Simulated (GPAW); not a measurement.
Input of a GPAW 26.7.0 run:

File run.py:

```python
from ase import Atoms
from ase.eos import EquationOfState
from ase.io import Trajectory
from ase.units import GPa
from gpaw import GPAW, PW

atoms = Atoms(['Au', 'Ti'],
              cell=[[3.254, 0.0, 0.0],
                    [0.0, 3.254, 0.0],
                    [0.0, 0.0, 3.254]],
              scaled_positions=[[0.0, 0.0, 0.0],
                                [0.5, 0.5, 0.5]],
              pbc=True)

traj = Trajectory('eos.traj', 'w')
volumes, energies = [], []
for x in [0.94, 0.96, 0.98, 1.0, 1.02, 1.04, 1.06]:
    a = atoms.copy()
    a.set_cell(atoms.cell * x**(1 / 3), scale_atoms=True)
    calc = GPAW(mode=PW(600),
                xc='MGGA_X_R2SCAN+MGGA_C_R2SCAN',
                kpts={'size': (8, 8, 8), 'gamma': True},
                occupations={'name': 'fermi-dirac', 'width': 0.05},
                nbands=24,
                convergence={'density': 1e-05, 'energy': 1e-05},
                maxiter=150,
                txt=f'eos-{x:.2f}.txt')
    a.calc = calc
    energies.append(a.get_potential_energy(force_consistent=True))
    volumes.append(a.get_volume())
    p = -a.get_stress()[:3].mean() / GPa
    calc.write(f'eos-{x:.2f}.gpw')
    traj.write(a)
    print(f'{x:.2f} {volumes[-1]:10.4f} A^3 {energies[-1]:14.6f} eV {p:9.3f} GPa', flush=True)

v0, e0, B = EquationOfState(volumes, energies, eos='birchmurnaghan').fit()
print(f'V0 = {v0:.4f} A^3, E0 = {e0:.6f} eV, B0 = {B / GPa:.2f} GPa')
```

Potentials or basis: GPAW PAW data sets (gpaw-data 1.2.1), pw.

Launch:

```bash
$ OMP_NUM_THREADS=1 python run.py
```

(1) What does it give for the bulk modulus?

(2) Estimate the equilibrium volume.

## Answers

(1) 156 GPa (rough).

(2) 17.15 Å³/atom (rough: see the caveat).

Caveat: with these Cu and Au data sets, volumes or pressures lay over 1.5 % or 2 GPa off other programs in two to four cells of ten; the PAW data sets were made with another functional, which shifts forces and pressure a little.

Time and hardware: the r2SCAN equation of state behind this (2 atoms in its input) took 6.5 min of wall time on one thread of Intel Xeon Platinum 8375C (Ice Lake). The host was shared with other jobs, which can slow a run.
